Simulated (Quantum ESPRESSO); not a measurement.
# HgS (Fm-3m) in Quantum ESPRESSO: notebook

One crystal, HgS, is run at these levels: LDA; tasks: single point, equation of state.

Program: Quantum ESPRESSO 7.5. These are calculated values, not measurements. Logs are shortened: lines on timing, memory, paths and dates and some standing lists are left out, and cuts for length are marked.

## Step 1: Starting point

Symmetry: Fm-3m, No. 225, cubic system. Conventional cell: a = 5.582 Å, b = 5.582 Å, c = 5.582 Å, α = 90.00°, β = 90.00°, γ = 90.00°. Hg (site symmetry m-3m) is surrounded by 6 S at 2.79 Å. S (site symmetry m-3m) has 6 Hg at 2.79 Å as nearest neighbours.

Measurements of this composition are mostly on another form, of space group No. 152.

## Step 2: Single point, LDA, 20.43 Å³/atom

Contents of pw.in:

```
&CONTROL
  calculation = 'scf'
  prefix = 'pwscf'
  outdir = './tmp'
  pseudo_dir = './pseudo'
  tprnfor = .true.
  tstress = .true.
  disk_io = 'nowf'
/
&SYSTEM
  ibrav = 0
  nat = 2
  ntyp = 2
  ecutwfc = 45
  ecutrho = 360
  nbnd = 15
  occupations = 'smearing'
  smearing = 'fd'
  degauss = 0.00367493
/
&ELECTRONS
  conv_thr = 4d-10
  electron_maxstep = 120
  mixing_beta = 0.5
/
ATOMIC_SPECIES
Hg   200.5920 hg_lda_v1.uspp.F.UPF
S     32.0600 s_lda_v1.4.uspp.F.UPF
CELL_PARAMETERS angstrom
   0.0000000000    2.7337946267    2.7337946267
   2.7337946267    0.0000000000    2.7337946267
   2.7337946267    2.7337946267    0.0000000000
ATOMIC_POSITIONS crystal
Hg     0.0000000000    0.0000000000    0.0000000000
S      0.5000000000    0.5000000000    0.5000000000
K_POINTS automatic
8 8 8 0 0 0
```

Potentials or basis: GBRV 1.5 LDA.

Started as:

```bash
> OMP_NUM_THREADS=1 mpirun -n 2 pw.x -nk 2 -in pw.in > pw.out
```

pw.out:

```text
This program is part of the open-source Quantum ESPRESSO suite
     for quantum simulation of materials; please cite
[... 6 lines left out ...]
     using ibrav=0 with symmetry is DISCOURAGED, use correct ibrav instead

     K-points division:     npool     =       2
     Subspace diagonalization in iterative solution of the eigenvalue problem:
     a serial algorithm will be used

     G-vector sticks info
     --------------------
     sticks:   dense  smooth     PW     G-vecs:    dense   smooth      PW
     Sum        1333     661    199                31879    11191    1917

     Using Slab Decomposition

     bravais-lattice index     =            0
     lattice parameter (alat)  =       7.3060  a.u.
     unit-cell volume          =     275.7555 (a.u.)^3
     number of atoms/cell      =            2
     number of atomic types    =            2
     number of electrons       =        18.00
     number of Kohn-Sham states=           15
     kinetic-energy cutoff     =      45.0000  Ry
     charge density cutoff     =     360.0000  Ry
     scf convergence threshold =      4.0E-10
     mixing beta               =       0.5000
     number of iterations used =            8  plain     mixing
     Exchange-correlation=  SLA  PZ   NOGX NOGC
                           (   1   1   0   0   0   0   0)

     celldm(1)=   7.306001  celldm(2)=   0.000000  celldm(3)=   0.000000
     celldm(4)=   0.000000  celldm(5)=   0.000000  celldm(6)=   0.000000

     crystal axes: (cart. coord. in units of alat)
               a(1) = (   0.000000   0.707107   0.707107 )
               a(2) = (   0.707107   0.000000   0.707107 )
               a(3) = (   0.707107   0.707107   0.000000 )

     reciprocal axes: (cart. coord. in units 2 pi/alat)
               b(1) = ( -0.707107  0.707107  0.707107 )
               b(2) = (  0.707107 -0.707107  0.707107 )
               b(3) = (  0.707107  0.707107 -0.707107 )

     PseudoPot. # 1 for Hg read from file:
     hg_lda_v1.uspp.F.UPF
     Pseudo is Ultrasoft + core correction, Zval = 12.0
     Generated by new atomic code, or converted to UPF format
     Using radial grid of  985 points,  6 beta functions with:
                l(1) =   0
                l(2) =   0
                l(3) =   1
                l(4) =   1
                l(5) =   2
                l(6) =   2
     Q(r) pseudized with  8 coefficients,  rinner =    2.000   2.000   2.000
                                                       2.000   2.000

     PseudoPot. # 2 for S  read from file:
     s_lda_v1.4.uspp.F.UPF
     Pseudo is Ultrasoft + core correction, Zval =  6.0
     Generated by new atomic code, or converted to UPF format
     Using radial grid of  907 points,  6 beta functions with:
                l(1) =   0
                l(2) =   0
                l(3) =   1
                l(4) =   1
                l(5) =   2
                l(6) =   2
     Q(r) pseudized with  8 coefficients,  rinner =    1.300   1.300   1.300
                                                       1.300   1.300

     atomic species   valence    mass     pseudopotential
     Hg               12.00   200.59200     Hg( 1.00)
     S                 6.00    32.06000     S ( 1.00)

     48 Sym. Ops., with inversion, found

   Cartesian axes

     site n.     atom                  positions (alat units)
         1        Hg     tau(   1) = (   0.0000000   0.0000000   0.0000000  )
         2        S      tau(   2) = (   0.7071068   0.7071068   0.7071068  )

     number of k points=    29  Fermi-Dirac smearing, width (Ry)=  0.0037
                       cart. coord. in units 2pi/alat
        k(    1) = (   0.0000000   0.0000000   0.0000000), wk =   0.0039062
        k(    2) = (   0.0883883   0.0883883  -0.0883883), wk =   0.0312500
        k(    3) = (   0.1767767   0.1767767  -0.1767767), wk =   0.0312500
        k(    4) = (   0.2651650   0.2651650  -0.2651650), wk =   0.0312500
        k(    5) = (  -0.3535534  -0.3535534   0.3535534), wk =   0.0156250
        k(    6) = (   0.1767767   0.0000000   0.0000000), wk =   0.0234375
        k(    7) = (   0.2651650   0.0883883  -0.0883883), wk =   0.0937500
        k(    8) = (   0.3535534   0.1767767  -0.1767767), wk =   0.0937500
        k(    9) = (  -0.2651650  -0.4419417   0.4419417), wk =   0.0937500
        k(   10) = (  -0.1767767  -0.3535534   0.3535534), wk =   0.0937500
        k(   11) = (  -0.0883883  -0.2651650   0.2651650), wk =   0.0937500
        k(   12) = (   0.0000000  -0.1767767   0.1767767), wk =   0.0468750
        k(   13) = (   0.3535534   0.0000000   0.0000000), wk =   0.0234375
        k(   14) = (   0.4419417   0.0883883  -0.0883883), wk =   0.0937500
        k(   15) = (  -0.1767767  -0.5303301   0.5303301), wk =   0.0937500
        k(   16) = (  -0.0883883  -0.4419417   0.4419417), wk =   0.0937500
        k(   17) = (   0.0000000  -0.3535534   0.3535534), wk =   0.0468750
        k(   18) = (   0.5303301  -0.0000000   0.0000000), wk =   0.0234375
        k(   19) = (  -0.0883883  -0.6187184   0.6187184), wk =   0.0937500
        k(   20) = (   0.0000000  -0.5303301   0.5303301), wk =   0.0468750
        k(   21) = (  -0.7071068   0.0000000   0.0000000), wk =   0.0117188
        k(   22) = (   0.3535534   0.1767767   0.0000000), wk =   0.0937500
        k(   23) = (  -0.2651650  -0.4419417   0.6187184), wk =   0.1875000
        k(   24) = (  -0.1767767  -0.3535534   0.5303301), wk =   0.0937500
        k(   25) = (  -0.1767767  -0.5303301   0.7071068), wk =   0.0937500
        k(   26) = (  -0.0883883  -0.4419417   0.6187184), wk =   0.1875000
        k(   27) = (   0.0000000  -0.3535534   0.5303301), wk =   0.0937500
        k(   28) = (  -0.7071068   0.1767767  -0.0000000), wk =   0.0468750
        k(   29) = (  -0.7071068   0.3535534   0.0000000), wk =   0.0234375

     Dense  grid:    31879 G-vectors     FFT dimensions: (  45,  45,  45)

     Smooth grid:    11191 G-vectors     FFT dimensions: (  32,  32,  32)

     Initial potential from superposition of free atoms

     starting charge      17.9999, renormalised to      18.0000
     Starting wfcs are   13 randomized atomic wfcs +    2 random wfcs

     Self-consistent Calculation

     iteration #  1     ecut=    45.00 Ry     beta= 0.50
     Davidson diagonalization with overlap
[... 56 lines left out ...]

     total energy              =    -131.61437034 Ry
     estimated scf accuracy    <          2.4E-09 Ry

     iteration #  9     ecut=    45.00 Ry     beta= 0.50
     Davidson diagonalization with overlap
     ethr =  1.33E-11,  avg # of iterations =  2.0

     End of self-consistent calculation

          k = 0.0000 0.0000 0.0000 (  1411 PWs)   bands (ev):

    -4.5310   2.6769   2.6769   2.6774   2.6774   2.6774   7.6830   7.6830
     7.6830   8.2072  18.6488  18.6489  18.6489  20.1770  20.1772

          k = 0.0884 0.0884-0.0884 (  1411 PWs)   bands (ev):

    -4.3790   2.5624   2.5624   2.6261   2.7319   2.7319   6.1780   7.9071
     7.9071   9.7770  16.9113  17.9810  17.9810  19.5222  19.5223

          k = 0.1768 0.1768-0.1768 (  1396 PWs)   bands (ev):

    -3.9660   2.3137   2.3137   2.3814   2.8677   2.8677   4.8214   8.4515
     8.4515  11.3107  15.0452  16.3069  16.3069  19.5447  19.9092

          k = 0.2652 0.2652-0.2652 (  1419 PWs)   bands (ev):

    -3.4542   1.8341   2.0948   2.0948   3.0096   3.0096   4.1640   9.0346
     9.0346  11.9971  14.1428  14.9729  14.9729  20.3119  20.6663

          k =-0.3536-0.3536 0.3536 (  1404 PWs)   bands (ev):

    -3.1942   1.4926   2.0109   2.0109   3.0704   3.0704   4.0239   9.3033
     9.3033  11.9576  14.0961  14.4508  14.4508  21.1210  21.3708

          k = 0.1768 0.0000 0.0000 (  1411 PWs)   bands (ev):

    -4.3354   2.4137   2.6309   2.7063   2.7182   2.7182   6.3977   7.5703
     7.5703  10.3116  16.7455  17.4294  17.9211  17.9211  21.6152

          k = 0.2652 0.0884-0.0884 (  1400 PWs)   bands (ev):

    -4.0301   2.1656   2.5426   2.5479   2.7951   2.8786   5.3574   7.6710
     8.0200  11.4401  14.8759  16.3679  17.2524  18.4519  21.1612

          k = 0.3536 0.1768-0.1768 (  1408 PWs)   bands (ev):

    -3.5780   1.9347   2.3007   2.3088   2.9224   3.0278   4.4136   8.1302
     8.5264  11.9295  13.6662  15.9071  16.1504  19.2292  21.2900

          k =-0.2652-0.4419 0.4419 (  1416 PWs)   bands (ev):

    -3.2378   1.7034   2.1101   2.1367   3.0421   3.0832   4.0578   8.4440
     8.7498  12.1233  13.1285  15.2099  15.9815  20.2196  21.3187

          k =-0.1768-0.3536 0.3536 (  1411 PWs)   bands (ev):

    -3.3067   1.7220   2.0589   2.2546   3.0171   3.0774   4.1408   7.9584
     9.2016  12.7234  12.8983  14.8669  15.9451  20.3780  20.9305

          k =-0.0884-0.2652 0.2652 (  1398 PWs)   bands (ev):

    -3.7178   2.0550   2.1600   2.4666   2.8805   3.0016   4.6613   7.5020
     9.1048  12.2522  13.9867  15.4696  15.9661  19.4021  20.9122

          k = 0.0000-0.1768 0.1768 (  1392 PWs)   bands (ev):

    -4.1467   2.3632   2.4079   2.5875   2.7631   2.8571   5.5098   7.4388
     8.5343  10.9813  15.8414  16.4351  16.8852  18.8537  20.5510

          k = 0.3536 0.0000 0.0000 (  1387 PWs)   bands (ev):

    -3.8882   2.0686   2.5198   2.7778   2.8563   2.8563   5.8101   7.1752
     7.1752  10.9323  15.1040  16.4160  17.8369  17.8369  22.4251

          k = 0.4419 0.0884-0.0884 (  1408 PWs)   bands (ev):

    -3.6072   2.1183   2.4537   2.6228   2.9616   3.0406   5.0249   7.1774
     7.3719  10.0431  15.3872  16.2026  17.6662  18.7219  22.4015

          k =-0.1768-0.5303 0.5303 (  1406 PWs)   bands (ev):

    -3.3320   2.1855   2.3817   2.4243   3.0868   3.1166   4.2600   7.0050
     7.6748  10.3017  14.7986  16.6799  16.8934  19.7173  21.8553

          k =-0.0884-0.4419 0.4419 (  1413 PWs)   bands (ev):

    -3.2396   1.9558   2.1903   2.5222   3.0636   3.1607   4.2874   6.4075
     8.4557  11.2443  14.3429  15.9942  16.4428  20.5597  20.6522

          k = 0.0000-0.3536 0.3536 (  1414 PWs)   bands (ev):

    -3.4091   1.8620   2.1130   2.5220   2.9576   3.1281   4.6254   6.4957
     9.1078  12.4022  13.6503  15.3534  15.8849  19.6396  22.0014

          k = 0.5303-0.0000 0.0000 (  1399 PWs)   bands (ev):

    -3.5388   2.4106   2.5466   2.8503   3.0725   3.0725   5.4275   6.6150
     6.6150   8.3075  15.8575  17.1996  18.8303  18.8303  23.1394

          k =-0.0884-0.6187 0.6187 (  1400 PWs)   bands (ev):

    -3.4137   2.3846   2.7187   2.9015   3.1621   3.3777   4.7450   5.8457
     6.7273   8.4943  15.6777  17.5119  18.7672  19.5605  22.5376

          k = 0.0000-0.5303 0.5303 (  1408 PWs)   bands (ev):

    -3.2911   2.2962   2.4444   2.7802   3.1321   3.4244   4.7135   5.1281
     7.4581   9.8154  15.3856  17.0745  17.5714  19.6308  21.2688

          k =-0.7071 0.0000 0.0000 (  1388 PWs)   bands (ev):

    -3.4445   2.3659   2.8807   3.1979   3.1979   3.8962   4.2586   6.3304
     6.3304   7.1684  15.6818  18.1956  19.8047  19.8047  22.8926

          k = 0.3536 0.1768 0.0000 (  1395 PWs)   bands (ev):

    -3.7270   2.0124   2.3981   2.5104   2.8839   3.0127   5.0116   7.0053
     8.4607  11.5741  14.3610  15.9468  16.7122  18.7723  21.8740

          k =-0.2652-0.4419 0.6187 (  1403 PWs)   bands (ev):

    -3.3856   1.9558   2.2116   2.4513   2.9985   3.1194   4.4316   6.9580
     8.3919  11.5940  13.9690  16.0326  16.2922  19.6678  22.0399

          k =-0.1768-0.3536 0.5303 (  1408 PWs)   bands (ev):

    -3.2296   1.9168   2.2344   2.3621   3.0861   3.1169   4.1220   7.2444
     7.9935  11.8070  13.6240  15.9895  16.4801  20.6231  21.0226

          k =-0.1768-0.5303 0.7071 (  1421 PWs)   bands (ev):

    -3.4262   2.3809   2.4377   2.5321   3.0796   3.1904   4.8261   6.4190
     7.0388   9.7832  15.8103  15.9857  17.9044  19.4792  22.5764

          k =-0.0884-0.4419 0.6187 (  1410 PWs)   bands (ev):

    -3.2829   2.2345   2.4536   2.6189   3.1464   3.4010   4.4799   5.9794
     6.7326  10.7369  15.1758  16.3805  17.0786  20.3986  21.7664

          k = 0.0000-0.3536 0.5303 (  1400 PWs)   bands (ev):

    -3.2621   2.0687   2.3366   2.5566   3.0956   3.2713   4.5937   5.8512
     7.5263  11.5308  14.3950  16.2174  16.6512  20.4556  21.1137

          k =-0.7071 0.1768-0.0000 (  1406 PWs)   bands (ev):

    -3.3576   2.4072   2.5713   2.9043   3.1981   3.7599   4.7432   5.4080
     6.1264   9.3017  15.7578  17.5145  17.6383  20.4608  22.4881

          k =-0.7071 0.3536 0.0000 (  1424 PWs)   bands (ev):

    -3.2639   2.2147   2.5707   2.5707   3.1982   3.6820   5.1539   5.5327
     5.5327  11.3529  15.3091  16.3666  16.3666  21.6687  21.6688

     the Fermi energy is     9.1598 ev

!    total energy              =    -131.61437034 Ry
     estimated scf accuracy    <          1.1E-11 Ry
     smearing contrib. (-TS)   =      -0.00062699 Ry
     internal energy E=F+TS    =    -131.61374335 Ry

     The total energy is F=E-TS. E is the sum of the following terms:
     one-electron contribution =      -9.29744984 Ry
     hartree contribution      =      19.79553341 Ry
     xc contribution           =     -47.05053194 Ry
     ewald contribution        =     -95.06129499 Ry

     convergence has been achieved in   9 iterations

     Forces acting on atoms (cartesian axes, Ry/au):

     atom    1 type  1   force =    -0.00000000   -0.00000000    0.00000000
     atom    2 type  2   force =     0.00000000    0.00000000   -0.00000000

     Total force =     0.000000     Total SCF correction =     0.000000

     Computing stress (Cartesian axis) and pressure

          total   stress  (Ry/bohr**3)                   (kbar)     P=      -29.47
  -0.00020035   0.00000000   0.00000000          -29.47        0.00        0.00
   0.00000000  -0.00020035   0.00000000            0.00      -29.47        0.00
   0.00000000   0.00000000  -0.00020035            0.00        0.00      -29.47

=------------------------------------------------------------------------------=
   JOB DONE.
=------------------------------------------------------------------------------=
```

Run time: 12 s. Hardware: 2 MPI ranks of Intel Xeon Platinum 8259CL at 2.50GHz (Skylake/Cascade Lake), shared host; peak memory 0.22 GiB.

What came out:

```yaml
Free_energy: -1790.7047 eV
Pressure: -2.9 GPa
Band_gap_on_the_k_mesh: none (metal or under the smearing width)
```

## Step 3: Single point, LDA, 20.87 Å³/atom

pw.in, as its differences from that of step 2:

```diff
@@ -29,5 +29,5 @@
 CELL_PARAMETERS angstrom
-   0.0000000000    2.7337946267    2.7337946267
-   2.7337946267    0.0000000000    2.7337946267
-   2.7337946267    2.7337946267    0.0000000000
+   0.0000000000    2.7530473358    2.7530473358
+   2.7530473358    0.0000000000    2.7530473358
+   2.7530473358    2.7530473358    0.0000000000
 ATOMIC_POSITIONS crystal
```

Potentials or basis: GBRV 1.5 LDA.

Started as:

```bash
> OMP_NUM_THREADS=1 mpirun -n 2 pw.x -nk 2 -in pw.in > pw.out
```

Wall time 13 s (2 MPI ranks of Intel Xeon Platinum 8259CL at 2.50GHz (Skylake/Cascade Lake), shared host); peak memory 0.22 GiB.

It converged, with:

```yaml
Free_energy: -1790.6847 eV
Pressure: -4.5 GPa
Band_gap_on_the_k_mesh: none (metal or under the smearing width)
```

## Step 4: Single point, LDA, 21.30 Å³/atom

pw.in, as its differences from that of step 3:

```diff
@@ -29,5 +29,5 @@
 CELL_PARAMETERS angstrom
-   0.0000000000    2.7530473358    2.7530473358
-   2.7530473358    0.0000000000    2.7530473358
-   2.7530473358    2.7530473358    0.0000000000
+   0.0000000000    2.7720344692    2.7720344692
+   2.7720344692    0.0000000000    2.7720344692
+   2.7720344692    2.7720344692    0.0000000000
 ATOMIC_POSITIONS crystal
```

Started as:

```bash
> OMP_NUM_THREADS=1 mpirun -n 2 pw.x -nk 2 -in pw.in > pw.out
```

Wall time 15 s (2 MPI ranks of Intel Xeon Platinum 8259CL at 2.50GHz (Skylake/Cascade Lake), shared host); peak memory 0.22 GiB.

It converged, with:

- Free energy: -1790.6569 eV
- Pressure: -5.8 GPa
- Band gap on the k mesh: none (metal or under the smearing width)

## Step 5: Single point, LDA, 21.74 Å³/atom

pw.in, as its differences from that of step 4:

```diff
@@ -29,5 +29,5 @@
 CELL_PARAMETERS angstrom
-   0.0000000000    2.7720344692    2.7720344692
-   2.7720344692    0.0000000000    2.7720344692
-   2.7720344692    2.7720344692    0.0000000000
+   0.0000000000    2.7907650000    2.7907650000
+   2.7907650000    0.0000000000    2.7907650000
+   2.7907650000    2.7907650000    0.0000000000
 ATOMIC_POSITIONS crystal
```

Started as:

```bash
> OMP_NUM_THREADS=1 mpirun -n 2 pw.x -nk 2 -in pw.in > pw.out
```

It took 13 s on 2 MPI ranks of Intel Xeon Platinum 8259CL at 2.50GHz (Skylake/Cascade Lake), shared host; peak memory 0.24 GiB.

It converged, with:

```
Free energy            : -1790.6223 eV
Pressure               : -7.0 GPa
Band gap on the k mesh : none (metal or under the smearing width)
```

## Step 6: Single point, LDA, 22.17 Å³/atom

pw.in, as its differences from that of step 5:

```diff
@@ -29,5 +29,5 @@
 CELL_PARAMETERS angstrom
-   0.0000000000    2.7907650000    2.7907650000
-   2.7907650000    0.0000000000    2.7907650000
-   2.7907650000    2.7907650000    0.0000000000
+   0.0000000000    2.8092474260    2.8092474260
+   2.8092474260    0.0000000000    2.8092474260
+   2.8092474260    2.8092474260    0.0000000000
 ATOMIC_POSITIONS crystal
```

Potentials or basis: GBRV 1.5 LDA.

Started as:

```bash
> OMP_NUM_THREADS=1 mpirun -n 2 pw.x -nk 2 -in pw.in > pw.out
```

It took 15 s on 2 MPI ranks of Intel Xeon Platinum 8259CL at 2.50GHz (Skylake/Cascade Lake), shared host; peak memory 0.24 GiB.

The run converged. Its results:

| Item | Value |
| --- | --- |
| Free energy | -1790.5819 eV |
| Pressure | -8.0 GPa |
| Band gap on the k mesh | none (metal or under the smearing width) |

## Step 7: Single point, LDA, 22.60 Å³/atom

pw.in, as its differences from that of step 6:

```diff
@@ -29,5 +29,5 @@
 CELL_PARAMETERS angstrom
-   0.0000000000    2.8092474260    2.8092474260
-   2.8092474260    0.0000000000    2.8092474260
-   2.8092474260    2.8092474260    0.0000000000
+   0.0000000000    2.8274898036    2.8274898036
+   2.8274898036    0.0000000000    2.8274898036
+   2.8274898036    2.8274898036    0.0000000000
 ATOMIC_POSITIONS crystal
```

Started as:

```bash
> OMP_NUM_THREADS=1 mpirun -n 2 pw.x -nk 2 -in pw.in > pw.out
```

Run time: 16 s. Hardware: 2 MPI ranks of Intel Xeon Platinum 8259CL at 2.50GHz (Skylake/Cascade Lake), shared host; peak memory 0.24 GiB.

It converged, with:

| Item | Value |
| --- | --- |
| Free energy | -1790.5363 eV |
| Pressure | -8.8 GPa |
| Band gap on the k mesh | none (metal or under the smearing width) |

## Step 8: Single point, LDA, 23.04 Å³/atom

pw.in, as its differences from that of step 7:

```diff
@@ -29,5 +29,5 @@
 CELL_PARAMETERS angstrom
-   0.0000000000    2.8274898036    2.8274898036
-   2.8274898036    0.0000000000    2.8274898036
-   2.8274898036    2.8274898036    0.0000000000
+   0.0000000000    2.8454997784    2.8454997784
+   2.8454997784    0.0000000000    2.8454997784
+   2.8454997784    2.8454997784    0.0000000000
 ATOMIC_POSITIONS crystal
```

Started as:

```bash
> OMP_NUM_THREADS=1 mpirun -n 2 pw.x -nk 2 -in pw.in > pw.out
```

Run time: 15 s. Hardware: 2 MPI ranks of Intel Xeon Platinum 8259CL at 2.50GHz (Skylake/Cascade Lake), shared host; peak memory 0.24 GiB.

Results (log left out):

* Free energy: -1790.4864 eV
* Pressure: -9.6 GPa
* Band gap on the k mesh: none (metal or under the smearing width)

## Step 9: Equation of state, LDA

Potentials or basis: GBRV 1.5 LDA.

This step only gathers the single runs of the series.

Results:

* Equilibrium volume: 19.74 Å³/atom (rough: see the caveat)
* Bulk modulus: 93 GPa (rough)

Energy against volume, from the lowest point:
```tsv
volume (Å³/atom)	energy (meV/atom)
20.431	0.00
20.866	10.01
21.301	23.94
21.736	41.24
22.170	61.42
22.605	84.20
23.040	109.14
```

Caveat: the minimum lies near or beyond the end of the volumes run.
